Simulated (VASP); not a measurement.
TiSe2:

```
Se Ti
1.0
     3.53600    0.00000    0.00000
    -1.76800    3.06227    0.00000
     0.00000    0.00000    6.00400
Se Ti
2 1
Direct
  0.66667 0.33333 0.74480
  0.33333 0.66667 0.25520
  0.00000 0.00000 0.00000
```

| Item | Value |
| --- | --- |
| Program | VASP 6.6.1 |
| Task | relaxation of cell and atoms |
| Functional | PBE |
| Potentials or basis | VASP PAW PBE potentials, release 54 (Se, Ti) |
| Cutoff | 580 eV |
| k mesh | 9 × 9 × 5 |
| Occupations | fermi-dirac, width 0.05 eV |
| Spin | no spin polarisation |

At the start: pressure 1.0 GPa; volume 21.67 Å³/atom.

Q: How do energy, volume and symmetry change on relaxing?

A: Over 23 steps the energy falls by 8.3 meV/atom and the volume is 23.96 Å³/atom (+10.5 %); space group P-3m1 (No. 164, to 0.05 Å).

Step by step:
```tsv
step	energy change (eV)	largest force (eV/Å)	pressure (GPa)	volume (Å³)
1	0.0000	0.0476	1.00	65.01
2	-0.0028	0.2176	-0.74	66.29
3	-0.0038	0.1294	-0.17	65.86
4	-0.0064	0.1257	-0.06	65.97
5	-0.0106	0.1138	0.33	66.28
6	-0.0110	0.1084	0.49	66.40
7	-0.0132	0.1187	0.29	66.86
8	-0.0176	0.1494	-0.28	68.26
9	-0.0184	0.2085	-1.26	71.09
10	-0.0194	0.1765	-0.81	69.77
11	-0.0208	0.1432	-0.67	69.94
12	-0.0232	0.0527	-0.29	70.42
13	-0.0226	0.1356	0.50	71.36
14	-0.0238	0.0295	0.05	70.82
15	-0.0238	0.0252	0.03	70.80
16	-0.0240	0.0228	0.04	70.87
17	-0.0243	0.0160	0.06	71.07
18	-0.0247	0.0027	0.10	71.46
19	-0.0247	0.0006	0.11	71.57
20	-0.0247	0.0247	-0.06	71.82
21	-0.0247	0.0175	-0.02	71.74
22	-0.0248	0.0105	-0.01	71.81
23	-0.0248	0.0043	-0.01	71.87
```

Final structure:
```cif
data_structure
_symmetry_space_group_name_H-M 'P 1'
_symmetry_Int_Tables_number 1
_cell_length_a 3.5304
_cell_length_b 3.5304
_cell_length_c 6.6582
_cell_angle_alpha 90.000
_cell_angle_beta 90.000
_cell_angle_gamma 120.000
_cell_volume 71.87
loop_
_atom_site_label
_atom_site_type_symbol
_atom_site_fract_x
_atom_site_fract_y
_atom_site_fract_z
_atom_site_occupancy
Se1 Se 0.66667 0.33333 0.76736 1
Se2 Se 0.33333 0.66667 0.23264 1
Ti1 Ti 0.00000 0.00000 0.00000 1
```

Caveat: this functional lacks dispersion, which binds the layers, so the pressure and a relaxed spacing across them are unreliable; the volume moved by +11 % from the deposited cell, more than functionals usually miss.

Time and hardware: the PBE cell relaxation behind this (3 atoms in its input) took 4.8 min on one MPI rank of Intel Xeon 6975P-C (Granite Rapids). The command was `mpirun -np 1 vasp_std > vasp.out`. The host was shared with other jobs.
